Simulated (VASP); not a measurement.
# LiBr (Fm-3m) in VASP: a series of runs

One crystal, LiBr, is run at these levels: PBE; tasks: single point.

All numbers are computed with VASP 6.6.1; they aren't measurements. Logs are shortened: lines on timing, memory, paths and dates and some standing lists are left out, and cuts for length are marked.

**1. The structure**

It takes space group Fm-3m (No. 225, cubic). The conventional cell has a = 5.501 Å, b = 5.501 Å, c = 5.501 Å, α = 90.00°, β = 90.00°, γ = 90.00°. Br (site symmetry m-3m) is surrounded by 6 Li at 2.75 Å. Li (site symmetry m-3m) has 6 Br at 2.75 Å as nearest neighbours.

**2. Single point, PBE**

Input file INCAR:

```
PREC = Accurate
ENCUT = 350
EDIFF = 1E-6
ISMEAR = 0
SIGMA = 0.02
LREAL = F
LASPH = T
NELM = 80
ALGO = Normal
ISIF = 2
LWAVE = F
LCHARG = F
GGA = PE
NBANDS = 11
```

Input file KPOINTS:

```
Automatic mesh
0
Gamma
  4 4 4
```

Input file POSCAR:

```
LiBr
1.0
    0.0000000000      2.7506500000      2.7506500000
    2.7506500000      0.0000000000      2.7506500000
    2.7506500000      2.7506500000      0.0000000000
Br Li
1 1
Direct
    0.5000000000      0.5000000000      0.5000000000
    0.0000000000      0.0000000000      0.0000000000
```

Potentials or basis: VASP PAW PBE potentials, release 64 (Br_GW, Li_GW).

The run is started by

```
$ cat potpaw_PBE.64/Br_GW/POTCAR potpaw_PBE.64/Li_GW/POTCAR > POTCAR
$ mpirun -np 1 vasp_std > vasp.out
```

OUTCAR:

```text
PREC = Accurate
   ENCUT = 350
   EDIFF = 1E-6
   ISMEAR = 0
   LREAL = F
   LASPH = T
   NELM = 80
   ISIF = 2
   GGA = PE

 ion  position               nearest neighbor table
   1  0.500  0.500  0.500-   2 2.75   2 2.75   2 2.75   2 2.75   2 2.75   2 2.75
   2  0.000  0.000  0.000-   1 2.75   1 2.75   1 2.75   1 2.75   1 2.75   1 2.75

  LATTYP: Found a face centered cubic cell.
 ALAT       =     5.5013000000

  Lattice vectors:

 A1 = (   0.0000000000,   2.7506500000,   2.7506500000)
 A2 = (   2.7506500000,   0.0000000000,   2.7506500000)
 A3 = (   2.7506500000,   2.7506500000,   0.0000000000)

Analysis of symmetry for initial positions (statically):
=====================================================================
 Subroutine PRICEL returns:
 Original cell was already a primitive cell.

 Routine SETGRP: Setting up the symmetry group for a
 face centered cubic supercell.

 Subroutine GETGRP returns: Found 48 space group operations
 (whereof 48 operations were pure point group operations)
 out of a pool of 48 trial point group operations.

The static configuration has the point symmetry O_h .

Analysis of symmetry for dynamics (positions and initial velocities):
=====================================================================
 Subroutine PRICEL returns:
 Original cell was already a primitive cell.

 Routine SETGRP: Setting up the symmetry group for a
 face centered cubic supercell.

 Subroutine GETGRP returns: Found 48 space group operations
 (whereof 48 operations were pure point group operations)
 out of a pool of 48 trial point group operations.

The dynamic configuration has the point symmetry O_h .

 Subroutine INISYM returns: Found 48 space group operations
 (whereof 48 operations are pure point group operations),
 and found     1 'primitive' translations

----------------------------------------------------------------------------------------

                                     Primitive cell

  volume of cell :      41.6233

  direct lattice vectors                    reciprocal lattice vectors
     0.000000000  2.750650000  2.750650000    -0.181775217  0.181775217  0.181775217
     2.750650000  0.000000000  2.750650000     0.181775217 -0.181775217  0.181775217
     2.750650000  2.750650000  0.000000000     0.181775217  0.181775217 -0.181775217

  length of vectors
     3.890006535  3.890006535  3.890006535     0.314843911  0.314843911  0.314843911

  position of ions in fractional coordinates (direct lattice)
     0.500000000  0.500000000  0.500000000
     0.000000000  0.000000000  0.000000000

  ion indices of the primitive-cell ions
   primitive index   ion index
                 1           1
                 2           2

----------------------------------------------------------------------------------------

 KPOINTS: Automatic mesh

Automatic generation of k-mesh.
 Grid dimensions read from file:
 generate k-points for:    4    4    4

 Generating k-lattice:

  Cartesian coordinates                     Fractional coordinates (reciprocal lattice)
    -0.045443804  0.045443804  0.045443804     0.250000000  0.000000000  0.000000000
     0.045443804 -0.045443804  0.045443804     0.000000000  0.250000000  0.000000000
     0.045443804  0.045443804 -0.045443804     0.000000000  0.000000000  0.250000000

  Length of vectors
     0.078710978  0.078710978  0.078710978

  Shift w.r.t. Gamma in fractional coordinates (k-lattice)
     0.000000000  0.000000000  0.000000000

 Subroutine IBZKPT returns following result:
 ===========================================

 Found      8 irreducible k-points:

 Following reciprocal coordinates:
            Coordinates               Weight
  0.000000  0.000000  0.000000      1.000000
  0.250000  0.000000  0.000000      8.000000
  0.500000  0.000000  0.000000      4.000000
  0.250000  0.250000  0.000000      6.000000
  0.500000  0.250000  0.000000     24.000000
 -0.250000  0.250000  0.000000     12.000000
  0.500000  0.500000  0.000000      3.000000
 -0.250000  0.500000  0.250000      6.000000
   k-points           NKPTS =      8   k-points in BZ     NKDIM =      8   number of bands    NBANDS=     11
   number of dos      NEDOS =    301   number of ions     NIONS =      2
   total plane-waves  NPLWV =  13824
   dimension x,y,z NGX =    24 NGY =   24 NGZ =   24
   dimension x,y,z NGXF=    48 NGYF=   48 NGZF=   48
   ions per type =               1   1
   NGX,Y,Z   is equivalent  to a cutoff of  10.26, 10.26, 10.26 a.u.
   NGXF,Y,Z  is equivalent  to a cutoff of  20.51, 20.51, 20.51 a.u.
 SYSTEM =  unknown system
   PREC   = accura    normal or accurate (medium, high low for compatibility)
   ISTART =      0    job   : 0-new  1-cont  2-samecut
   ICHARG =      2    charge: 1-file 2-atom 10-const
   ISPIN  =      1    spin polarized calculation?
   LNONCOLLINEAR =      F non collinear calculations
   LSORBIT =      F    spin-orbit coupling
   LASPH  =      T    aspherical Exc in radial PAW
   ENCUT  =  350.0 eV  25.72 Ry    5.07 a.u.   5.93  5.93  5.93*2*pi/ulx,y,z
   NELM   =     80;   NELMIN=  2; NELMDL= -5     # of ELM steps
   EDIFF  = 0.1E-05   stopping-criterion for ELM
   LREAL  =      F    real-space projection
   EDIFFG = 0.1E-04   stopping-criterion for IOM
   NSW    =      0    number of steps for IOM
   IBRION =     -1    ionic relax: 0-MD 1-quasi-New 2-CG
   NFREE  =      0    steps in history (QN), initial steepest desc. (CG)
   ISIF   =      2    stress and relaxation
   ISYM   =      2    0-nonsym 1-usesym 2-fastsym
   POTIM  = 0.5000    time-step for ionic-motion
   TEBEG  =    0.0;   TEEND  =   0.0 temperature during run
   PSTRESS=    0.0 pullay stress
   NELECT =       8.0000    total number of electrons
   NUPDOWN=      -1.0000    fix difference up-down
   EMIN   =  10.00;   EMAX   =-10.00  energy-range for DOS
   EFERMI =   0.00;   METHOD = LEGACY
   ISMEAR =     0;   SIGMA  =   0.02  broadening in eV -4-tet -1-fermi 0-gaus
   EFERMI_NEDOS =   21; number of points for ismear=-14 and -15
   IALGO  =     38    algorithm
   IMIX   =      4    mixing-type and parameters
     AMIX     =   0.40;   BMIX     =  1.00
     AMIX_MAG =   1.60;   BMIX_MAG =  1.00
  volume/ion in A,a.u.               =      20.81       140.44
  Fermi-wavevector in a.u.,A,eV,Ry     =   0.944770  1.785357 12.144433  0.892591
  Thomas-Fermi vector in A             =   2.072607
   LORBIT       =      0    0 simple, 1 ext, 2 COOP (PROOUT), +10 PAW based schemes
   GGA     = PE    functional components
   LHFCALC =     F    Hartree Fock is set to
   AEXX    =    0.0000 exact exchange contribution
   IVDW    =     0    specifies the selected vdW correction
   LEPSILON=     F    determine dielectric tensor
   LRPA    =     F    only Hartree local field effects (RPA)
 non-spin polarized calculation
 Gauss-broadening in eV      SIGMA  =   0.02
  energy-cutoff  :      350.00
  volume of cell :       41.62
 maximum number of plane-waves:       636
   NGX = 11   NGY = 11   NGZ = 11

 number of electron       7.9999998 magnetization

 Free energy of the ion-electron system (eV)
  ---------------------------------------------------
  ext. energy  EPLUGINS =         0.00000000
  ---------------------------------------------------
  free energy    TOTEN  =        -6.62476252 eV

  energy without entropy =       -6.62476252  energy(sigma->0) =       -6.62476252

 E-fermi :  -0.6291     XC(G=0):  -8.2826

 val. band max:       -0.7458459256   @ k =   0.0000   0.0000   0.0000
 cond. band min:       4.1655979617   @ k =   0.0000   0.0000   0.0000
 fundamental gap:      4.9114438873
 Fermi energy:        -0.6291399869

 k-point     1 :       0.0000    0.0000    0.0000
  band No.  band energies     occupation
      1     -14.1843      2.00000
      2      -0.7458      2.00000
      3      -0.7458      2.00000
      4      -0.7458      2.00000
      5       4.1656      0.00000
      6       9.7488      0.00000
      7       9.7488      0.00000
      8       9.7488      0.00000
      9      11.4799      0.00000
     10      11.4799      0.00000
     11      11.4799      0.00000

 k-point     2 :       0.2500    0.0000    0.0000
  band No.  band energies     occupation
      1     -13.9589      2.00000
      2      -2.4238      2.00000
      3      -0.8853      2.00000
      4      -0.8853      2.00000
      5       5.2023      0.00000
      6       8.4402      0.00000
      7       8.4402      0.00000
      8       8.9785      0.00000
      9      11.5959      0.00000
     10      11.5959      0.00000
     11      12.2224      0.00000

 k-point     3 :       0.5000    0.0000    0.0000
  band No.  band energies     occupation
      1     -13.7093      2.00000
      2      -3.6294      2.00000
      3      -1.0096      2.00000
      4      -1.0096      2.00000
      5       4.8651      0.00000
      6       7.3523      0.00000
      7       7.3523      0.00000
      8      10.9869      0.00000
      9      13.2790      0.00000
     10      15.0017      0.00000
     11      15.0017      0.00000

 k-point     4 :       0.2500    0.2500    0.0000
  band No.  band energies     occupation
      1     -13.8773      2.00000
      2      -2.3411      2.00000
      3      -1.3623      2.00000
      4      -1.3623      2.00000
      5       6.3943      0.00000
      6       7.4906      0.00000
      7       7.6028      0.00000
      8      10.2887      0.00000
      9      10.2887      0.00000
     10      13.4082      0.00000
     11      14.5980      0.00000

 k-point     5 :       0.5000    0.2500    0.0000
  band No.  band energies     occupation
      1     -13.6177      2.00000
      2      -3.2779      2.00000
      3      -2.0825      2.00000
      4      -1.4878      2.00000
      5       6.0474      0.00000
      6       7.6219      0.00000
      7       8.9989      0.00000
      8       9.0807      0.00000
      9      11.9325      0.00000
     10      15.4842      0.00000
     11      15.7656      0.00000

 k-point     6 :      -0.2500    0.2500    0.0000
  band No.  band energies     occupation
      1     -13.7090      2.00000
      2      -2.9363      2.00000
      3      -2.2202      2.00000
      4      -1.0361      2.00000
      5       6.1776      0.00000
      6       8.0095      0.00000
      7       8.4328      0.00000
      8       8.5361      0.00000
      9      12.0226      0.00000
     10      13.8515      0.00000
     11      14.6423      0.00000

 k-point     7 :       0.5000    0.5000    0.0000
  band No.  band energies     occupation
      1     -13.5197      2.00000
      2      -3.6271      2.00000
      3      -1.8834      2.00000
      4      -1.8834      2.00000
      5       5.4803      0.00000
      6       6.3620      0.00000
      7      10.8680      0.00000
      8      11.6758      0.00000
      9      11.6758      0.00000
     10      14.9811      0.00000
     11      16.7223      0.00000

 k-point     8 :      -0.2500    0.5000    0.2500
  band No.  band energies     occupation
      1     -13.5239      2.00000
      2      -2.8865      2.00000
      3      -2.8865      2.00000
      4      -1.8879      2.00000
      5       7.2501      0.00000
      6       7.8076      0.00000
      7       8.6986      0.00000
      8       8.6986      0.00000
      9      13.2255      0.00000
     10      13.2255      0.00000
     11      16.5854      0.00000

------------------------ aborting loop because EDIFF is reached ----------------------------------------

  FORCE on cell =-STRESS in cart. coord.  units (eV):
  Direction    XX          YY          ZZ          XY          YZ          ZX
  --------------------------------------------------------------------------------------
  -------------------------------------------------------------------------------------
  Total        0.0698137      0.0698137      0.0698137     -0.0000000      0.0000000      0.0000000
  in kB        2.6872942      2.6872942      2.6872942     -0.0000000      0.0000000      0.0000000
  external PRESSURE =       2.6872942 kB  Pullay stress =       0.0000000 kB

 VOLUME and BASIS-vectors are now :
 -----------------------------------------------------------------------------
  energy-cutoff  :      350.00
  volume of cell :       41.62
      direct lattice vectors                 reciprocal lattice vectors
     0.000000000  2.750650000  2.750650000    -0.181775217  0.181775217  0.181775217
     2.750650000  0.000000000  2.750650000     0.181775217 -0.181775217  0.181775217
     2.750650000  2.750650000  0.000000000     0.181775217  0.181775217 -0.181775217

 POSITION                                       TOTAL-FORCE (eV/Angst)
 -----------------------------------------------------------------------------------
      2.75065      2.75065      2.75065         0.000000      0.000000      0.000000
      0.00000      0.00000      0.00000        -0.000000     -0.000000     -0.000000
 -----------------------------------------------------------------------------------
    total drift:                               -0.000000     -0.000000      0.000000

  FREE ENERGIE OF THE ION-ELECTRON SYSTEM (eV)
  ---------------------------------------------------
  free  energy   TOTEN  =        -6.6247625240 eV

  energy  without entropy=       -6.6247625240  energy(sigma->0) =       -6.62476252
```

Wall time 3.5 s (1 thread of Intel Xeon Platinum 8559C (Emerald Rapids), shared host); peak memory 0.13 GiB.

Results:

| Item | Value |
| --- | --- |
| Free energy | -6.6248 eV |
| Pressure | 0.3 GPa |
| Band gap on the k mesh | 4.91 eV, direct |

Caveat: the k mesh is coarse (spacing up to 0.49 Å⁻¹), so the values aren't converged. As with any semilocal functional, this PBE gap is likely too small.

**3. Single point, PBE**

Input file INCAR:

```
SYSTEM = LiBr
  PREC = Accurate
  ENCUT = 520
  EDIFF = 1E-6
  ISMEAR = 0
  SIGMA = 0.02
  LREAL = .FALSE.
  LASPH = .TRUE.
  NELM = 60
  ALGO = Normal
  ISIF = 2
  LWAVE = .FALSE.
  LCHARG = .TRUE.
  GGA = PE
  LELF = .TRUE.
  LVHAR = .TRUE.
```

Input file KPOINTS:

```
Automatic mesh
0
G
  8 8 8
  0 0 0
```

POSCAR, as its differences from that of step 2:

```diff
@@ -7,4 +7,4 @@
 1 1
-Direct
-    0.5000000000      0.5000000000      0.5000000000
+Cartesian
+    2.7506500000      2.7506500000      2.7506500000
     0.0000000000      0.0000000000      0.0000000000
```

Potentials or basis: VASP PAW PBE potentials, release 54 (Br, Li_sv).

The run is started by

```
$ cat potpaw_PBE.54/Br/POTCAR potpaw_PBE.54/Li_sv/POTCAR > POTCAR
$ mpirun -np 1 vasp_std > vasp.out
```

OUTCAR:

```text
SYSTEM = LiBr
   PREC = Accurate
   ENCUT = 520
   EDIFF = 1E-6
   ISMEAR = 0
   LREAL = .FALSE.
   LASPH = .TRUE.
   NELM = 60
   ISIF = 2
   GGA = PE

 ion  position               nearest neighbor table
   1  0.500  0.500  0.500-
   2  0.000  0.000  0.000-

  LATTYP: Found a face centered cubic cell.
 ALAT       =     5.5013000000

  Lattice vectors:

 A1 = (   0.0000000000,   2.7506500000,   2.7506500000)
[... 535 lines left out ...]
      8       9.7595      0.00000
      9       9.7595      0.00000

------------------------ aborting loop because EDIFF is reached ----------------------------------------

  FORCE on cell =-STRESS in cart. coord.  units (eV):
  Direction    XX          YY          ZZ          XY          YZ          ZX
  --------------------------------------------------------------------------------------
  -------------------------------------------------------------------------------------
  Total        0.0277372      0.0277372      0.0277372      0.0000000      0.0000000     -0.0000000
  in kB        1.0676695      1.0676695      1.0676695      0.0000000      0.0000000     -0.0000000
  external PRESSURE =       1.0676695 kB  Pullay stress =       0.0000000 kB

 VOLUME and BASIS-vectors are now :
 -----------------------------------------------------------------------------
  energy-cutoff  :      520.00
  volume of cell :       41.62
      direct lattice vectors                 reciprocal lattice vectors
     0.000000000  2.750650000  2.750650000    -0.181775217  0.181775217  0.181775217
     2.750650000  0.000000000  2.750650000     0.181775217 -0.181775217  0.181775217
     2.750650000  2.750650000  0.000000000     0.181775217  0.181775217 -0.181775217

 POSITION                                       TOTAL-FORCE (eV/Angst)
 -----------------------------------------------------------------------------------
      2.75065      2.75065      2.75065        -0.000000      0.000000     -0.000000
      0.00000      0.00000      0.00000         0.000000     -0.000000      0.000000
 -----------------------------------------------------------------------------------
    total drift:                               -0.000000     -0.000000      0.000000

  FREE ENERGIE OF THE ION-ELECTRON SYSTEM (eV)
  ---------------------------------------------------
  free  energy   TOTEN  =        -6.6443394382 eV

  energy  without entropy=       -6.6443394382  energy(sigma->0) =       -6.64433944
```

stdout:

```text
POSCAR found type information on POSCAR BrLi
 POSCAR found :  2 types and       2 ions
 scaLAPACK will be used
 LDA part: xc-table for (Slater+PW92), standard interpolation
 POSCAR, INCAR and KPOINTS ok, starting setup
 FFT: planning ... GRIDC
 FFT: planning ... GRID_SOFT
 FFT: planning ... GRID
 WAVECAR not read
 entering main loop
```

It took 14 s on 1 thread of Intel Xeon Platinum 8488C (Sapphire Rapids), shared host; peak memory 0.16 GiB.

Results:

| Item | Value |
| --- | --- |
| Free energy | -6.6443 eV |
| Band gap on the k mesh | 4.95 eV, direct |

Caveat: the cutoff is under 1.25 times the usual one of these potentials, so pressure, stress and relaxed cells hold a basis-set (Pulay) error. Expect the measured gap to be larger: semilocal functionals such as PBE lack the derivative discontinuity.

**4. The reference run**

An earlier run on the cell as given: functional PBE; potentials or basis VASP PAW PBE potentials, release 64 (Br, Li_sv); cutoff 520 eV; k mesh 8 × 8 × 8; occupations fermi-dirac, width 0.05 eV; no spin polarisation.

- Band gap on the k mesh: 4.95 eV, direct

**5. Overview**

| potentials or basis | k mesh | cutoff (eV) | smearing | mesh quality | gap on the mesh (eV) |
| --- | --- | --- | --- | --- | --- |
| VASP PAW PBE potentials, release 64 (Br_GW, Li_GW) | 4 × 4 × 4 | 350 | gaussian 0.02 eV | coarse | 4.91 |
| VASP PAW PBE potentials, release 54 (Br, Li_sv) | 8 × 8 × 8 | 520 | gaussian 0.02 eV | not flagged | 4.95 |
| VASP PAW PBE potentials, release 64 (Br, Li_sv) | 8 × 8 × 8 | 520 | fermi-dirac 0.05 eV | not flagged | 4.95 |

Alike in all rows: task single point; level PBE; no spin polarisation; cell as given.

Caveats: some runs use coarse meshes; the cutoff is under 1.25 times the usual one of these potentials, so pressure, stress and relaxed cells hold a basis-set (Pulay) error (some runs).

Absolute energies hang on the potentials; compare differences alone.
